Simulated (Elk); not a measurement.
CdSe (Cadmoselite): equation of state with PBEsol

The system is CdSe (Cadmoselite).

```xyz
4
Lattice="4.3000 0.0000 0.0000 -2.1500 3.7239 0.0000 0.0000 0.0000 7.0200" Properties=species:S:1:pos:R:3 pbc="T T T"
Cd    2.1500    1.2413    3.5100
Cd    0.0000    2.4826    0.0000
Se    2.1500    1.2413    6.2127
Se    0.0000    2.4826    2.7027
```

| Property | Result |
| --- | --- |
| Program | Elk 11.2.3 (patched build) |
| Task | equation of state |
| Functional | PBEsol |
| Potentials or basis | APW+lo converged |
| rgkmax | 10 |
| k mesh | 7 × 7 × 4 |
| Occupations | fermi-dirac, width 0.05 eV |
| Spin | no spin polarisation |

The equilibrium volume is 28.20 Å³/atom. The bulk modulus at fixed shape and positions is 52 GPa and the pressure derivative of the bulk modulus is 4.7.

Energy against volume, from the lowest point:
```csv
volume (Å³/atom),energy (meV/atom)
26.416,20.54
26.978,9.22
27.540,2.55
28.102,0.00
28.665,1.15
29.227,5.59
29.789,12.98
```

All runs of the series together: 20 min on 8 threads of Intel(R) Xeon(R) 6975P-C (Granite Rapids) (shared host).

Caveat: the cell was scaled at fixed shape and fractional positions, which overstates the stiffness of a crystal with free parameters, most of all of layers and chains.
